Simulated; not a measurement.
# LaMgNi₄

Computed with an electronic-structure code (plane waves, PAW, 500 eV cutoff): r²SCAN, scalar-relativistic, collinear spin, Γ-centred 8×8×8 mesh, 0.05 eV Gaussian smearing. The datasets are the program's generated set soft_2.

```cif
data_structure
_symmetry_space_group_name_H-M 'P 1'
_symmetry_Int_Tables_number 1
_cell_length_a 5.0066
_cell_length_b 5.0066
_cell_length_c 5.0066
_cell_angle_alpha 60.000
_cell_angle_beta 60.000
_cell_angle_gamma 60.000
_cell_volume 88.74
loop_
_atom_site_label
_atom_site_type_symbol
_atom_site_fract_x
_atom_site_fract_y
_atom_site_fract_z
_atom_site_occupancy
La1 La 0.00000 0.00000 0.00000 1
Mg1 Mg 0.75000 0.75000 0.75000 1
Ni1 Ni 0.37696 0.86911 0.37696 1
Ni2 Ni 0.37696 0.37696 0.37696 1
Ni3 Ni 0.37696 0.37696 0.86911 1
Ni4 Ni 0.86911 0.37696 0.37696 1
```

The chain of runs began from a structure of the Materials Project database, expanded in volume; all values here are this work's own. Such entries can be computed or ordered models and not known phases.

Magnetic state: ferromagnetic, site spin moments Ni 0.23 μB.

Problem. Which orbitals carry the states at the Fermi level, and how many states are there?

Solution. Within 0.1 eV of it: Ni 3d 78 %, La 5d 8 % (shares among the projected shells). The Fermi level sits on a steep edge: the density of states is 5.2, 3.8 and 2.8 states/eV per cell at −0.1, 0 and +0.1 eV.

Density of states (tetrahedra, averaged over 0.3 eV; states/eV per cell of 6 atoms; energy in eV from the Fermi level; projections on Löwdin-orthogonalised atomic orbitals, summed over sites):

```tsv
E	total	Ni 3d up	Ni 3d down	La 4f down	La 4f up	Ni 4s	La 5d up	La 5d down
-6.70	0.4	0.0	0.0	0.0	0.0	0.2	0.0	0.0
-6.40	0.5	0.0	0.0	0.0	0.0	0.3	0.0	0.0
-6.10	0.6	0.0	0.0	0.0	0.0	0.4	0.0	0.0
-5.80	0.8	0.0	0.0	0.0	0.0	0.5	0.0	0.0
-5.50	1.2	0.1	0.1	0.0	0.0	0.7	0.1	0.1
-5.20	1.9	0.1	0.1	0.0	0.0	1.2	0.1	0.1
-4.90	0.9	0.1	0.0	0.0	0.0	0.5	0.1	0.1
-4.60	0.9	0.1	0.1	0.0	0.0	0.3	0.1	0.1
-4.30	2.5	0.4	0.3	0.0	0.0	0.7	0.3	0.3
-4.00	4.7	1.0	0.8	0.0	0.0	1.0	0.5	0.5
-3.70	3.5	1.1	0.6	0.0	0.0	0.7	0.4	0.3
-3.40	3.7	1.6	0.8	0.0	0.0	0.5	0.3	0.3
-3.10	5.8	1.9	2.1	0.0	0.0	0.7	0.3	0.5
-2.80	9.4	4.8	2.9	0.0	0.0	0.5	0.2	0.3
-2.50	12.1	7.7	2.9	0.0	0.1	0.3	0.3	0.2
-2.20	15.2	6.2	7.1	0.1	0.0	0.3	0.3	0.4
-1.90	14.7	5.4	7.5	0.1	0.0	0.4	0.4	0.4
-1.60	13.0	5.4	5.6	0.0	0.0	0.5	0.3	0.5
-1.30	13.6	6.0	5.9	0.0	0.0	0.5	0.3	0.3
-1.00	18.9	10.3	7.3	0.1	0.1	0.4	0.2	0.2
-0.70	12.6	4.8	7.0	0.1	0.0	0.2	0.2	0.1
-0.40	7.6	2.3	4.1	0.0	0.0	0.1	0.2	0.3
-0.10	5.9	1.6	2.8	0.0	0.0	0.2	0.2	0.2
0.20	2.6	0.3	1.5	0.0	0.0	0.1	0.1	0.1
0.50	2.2	0.5	0.6	0.0	0.0	0.1	0.3	0.1
0.80	4.2	0.8	1.0	0.1	0.1	0.3	0.5	0.4
1.10	2.9	0.4	0.7	0.1	0.1	0.2	0.3	0.4
1.40	3.2	0.5	0.6	0.1	0.1	0.3	0.5	0.4
1.70	2.1	0.2	0.5	0.1	0.0	0.3	0.3	0.3
2.00	1.3	0.2	0.2	0.0	0.1	0.1	0.3	0.3
2.30	2.9	0.3	0.3	0.1	0.2	0.2	0.7	0.6
2.60	4.0	0.3	0.4	0.4	0.3	0.3	0.7	0.8
2.90	1.9	0.1	0.1	0.3	0.2	0.1	0.3	0.3
3.20	4.0	0.2	0.2	0.6	0.7	0.2	0.8	0.7
3.50	17.1	0.4	0.5	6.2	5.5	0.6	1.4	1.5
3.80	26.3	0.4	0.4	11.1	11.5	0.2	0.9	0.9
4.10	4.2	0.1	0.1	1.1	1.3	0.2	0.4	0.4
```

For elements this heavy, spin–orbit coupling would shift levels and gaps; it isn't included here. The run wasn't fully tested for a lower electronic state. So small a moment in a metal hangs on mesh and smearing, and semilocal functionals can overstate it, so the real crystal may have none. Site moments are of spin, integrated over atomic spheres.

The run behind this (6 atoms in its input, 2 SCF iterations) took 61 s (wall time) on 4 threads of Intel Xeon Platinum 8488C (Sapphire Rapids), with a peak memory of 1.3 GiB. Command: `dft run input.yaml --threads 4 --pin off --max-ram 7168MiB --backend cpu --events-out ev --progress --plain --runs-dir out`. The host was shared, and the program was a development build.
